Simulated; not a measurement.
# LuTe: the cost of one run

Computed with an electronic-structure code (DFT r²SCAN, scalar-relativistic, unless a step's input says otherwise).

### 1 The starting structure

Symmetry: Fm-3m, No. 225, cubic system. Conventional cell: a = 6.014 Å, b = 6.014 Å, c = 6.014 Å, α = 90.00°, β = 90.00°, γ = 90.00°. Lu (site symmetry m-3m) has 6 Te at 3.01 Å as nearest neighbours. Te (site symmetry m-3m) is surrounded by 6 Lu at 3.01 Å.

As a file:

```xyz
2
Lattice="0.0000 3.0069 3.0069 3.0069 0.0000 3.0069 3.0069 3.0069 0.0000" Properties=species:S:1:pos:R:3 pbc="T T T"
Lu    0.0000    0.0000    0.0000
Te    3.0069    3.0069    3.0069
```

The cell is one relaxed in the Materials Project, used as it stands.

Atoms are numbered in the order of the input: Lu1, Te2.

### 2 Volume × 0.9405, LAPW

File input.yaml:

```yaml
crystal:
  lattice:
    - [0.0, 2.9460480619, 2.9460480619]
    - [2.9460480619, 0.0, 2.9460480619]
    - [2.9460480619, 2.9460480619, 0.0]
  atoms:
    - { symbol: Lu, position: [0.0, 0.0, 0.0] }
    - { symbol: Te, position: [0.5, 0.5, 0.5] }
kpoints:
  mp_grid: { grid: [12, 12, 12] }
scf:
  occupations: { method: fermi_dirac, width: 0.08 }
hamiltonian:
  xc: r2scan
  pseudopotentials: { kind: all_electron, lapw: { basis_error: 0.001 } }
output:
  forces: true
  stress: true
  eigenvalues: true
```

Started as:

```sh
$ dft run input.yaml --threads 1 --pin off --max-ram 2048MiB --backend cpu --events-out ev --progress --plain --runs-dir out
```

**Question.** How long does this run take on 1 thread of Arm Neoverse V1, shared host?

About 39 s.
